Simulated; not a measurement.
**Cs3Bi2Cl9 — electric field gradients**

The cell is a Materials Project structure (computed, not necessarily an observed phase) whose atoms were relaxed with PBE, the cell held.

Space group P321 (No. 150); a = 7.6889, c = 9.4997 Å, γ = 120.00°.

| site | Wyckoff | site symmetry | x | y | z |
| --- | --- | --- | --- | --- | --- |
| Cs1 | 1a | 32. | 0.0000 | 0.0000 | 0.0000 |
| Cs2 | 2d | 3.. | 0.6667 | 0.3333 | 0.6588 |
| Bi | 2d | 3.. | 0.6667 | 0.3333 | 0.1875 |
| Cl6 | 3e | .2. | 0.4827 | 0.0000 | 0.0000 |
| Cl9 | 6g | 1 | 0.1611 | 0.8228 | 0.6644 |

One atom of each set is listed.

Computed with an electronic-structure code: DFT, PBE, plane waves and PAW, scalar-relativistic, 420 eV cutoff, Γ-centred 4×4×3 k-points, Fermi–Dirac smearing 0.02 eV.

C_Q = eQV_zz/h, which is 24.18 MHz for Q = 1 b and V_zz = 10²¹ V/m²; η = (V_xx − V_yy)/V_zz.

¹³³Cs: I = 7/2, Q = -3.430 mb; ²⁰⁹Bi: I = 9/2, Q = -516.0 mb; 35Cl: I = 3/2, Q = -81.12 mb. Q values from Pyykkö, Mol. Phys. 116, 1328 (2018).

```tsv
site	atoms	first shell	V_xx, V_yy, V_zz (10²¹ V/m²)	η	C_Q (MHz)
Cs1	1	12 Cl at 3.71–3.98 Å	0.26, 0.26, -0.52	0.00	0.043
Cs2	2	12 Cl at 3.77–3.93 Å	-0.42, -0.42, 0.84	0.00	-0.070
Bi	2	6 Cl at 2.60–2.85 Å	2.07, 2.07, -4.13	0.00	51.6
Cl6	3	2 Bi at 2.85 Å, angle 175°	-5.24, -5.66, 10.90	0.04	-21.4
Cl9	6	1 Bi at 2.60 Å	-5.99, -6.19, 12.19	0.02	-23.9
```

An axis of threefold or higher order runs through Cs1, Cs2 and Bi, so V_zz lies along it and η is zero. At Cl6 V_zz points along the line of its two bonds (within 3°). At Cl9 V_zz points along its bond to Bi (within 2°).

Spin–orbit coupling is left out, which by the program's warning shifts gradients at and beside heavy atoms such as Bi by some per cent, and by up to a factor of two.

Timing: the run behind this (14 atoms in its input) took 85 s (wall time) on one thread of Intel Xeon Platinum 8259CL (Skylake/Cascade Lake). The command was `dft run input.yaml --threads 1 --pin off --max-ram 2560MiB --backend cpu --events-out ev --progress --plain --runs-dir out`. The host was shared, and the program was a development build.
